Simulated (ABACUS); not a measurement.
**NbIr under changes of volume**

One of the cells (15.684 Å³/atom); the others are scaled copies at fixed shape and fractional positions:

```
CELL_PARAMETERS angstrom
2.85035 0.00000 0.00000
0.00000 2.85035 0.00000
0.00000 0.00000 3.86100
ATOMIC_POSITIONS crystal
Ir 0.00000 0.00000 0.00000
Nb 0.50000 0.50000 0.50000
```

- Program: ABACUS 3.10.1
- Functional: PBE
- Potentials or basis: PseudoDojo NC SR 0.4.1 PBE standard
- Cutoff: 1361 eV
- Density cutoff: 5442 eV
- Basis: TZDP LCAO (the cutoffs set its grid)
- k mesh: 9 × 9 × 7
- Occupations: fermi-dirac, width 0.05 eV
- Spin: no spin polarisation

```tsv
volume (Å³/atom)	energy over the lowest point (meV/atom)	pressure (GPa)
14.743	99.99	26.7
15.057	55.36	19.1
15.371	24.74	12.4
15.684	6.72	6.3
15.998	0.00	0.8
16.312	3.40	-4.1
16.625	?	?
```

Problem. What does the run at 16.625 Å³/atom give?

Solution. Energy over the lowest point 15.97 meV/atom; pressure -8.5 GPa.

Worked out: A Birch-Murnaghan fit of order 3 (a polynomial in V^(-2/3)) to the other rows has its minimum at 16.04 Å³/atom with B0 = V·E''(V) = 261 GPa and B' = 4.4 at fixed shape and positions, which overstates the stiffness. It gives 15.93 meV/atom at 16.625 Å³/atom, against the run's 15.97, and -dE/dV = -8.6 GPa, against -8.5.

Energies are extrapolated to zero smearing.

Caveats: the atomic orbitals were generated for these runs and aren't a published set; the basis of atomic orbitals isn't converged, which shifts pressures, moduli and gaps.

Timing: 7 timed runs behind this (PBE equation of state; inputs of 2 atoms) took 11 to 12 s of wall time each (median 11 s), on 4 MPI ranks of Intel Xeon Platinum 8488C (Sapphire Rapids). Launch command: `OMP_NUM_THREADS=1 mpirun -np 4 abacus > log`. The hosts were shared with other jobs.
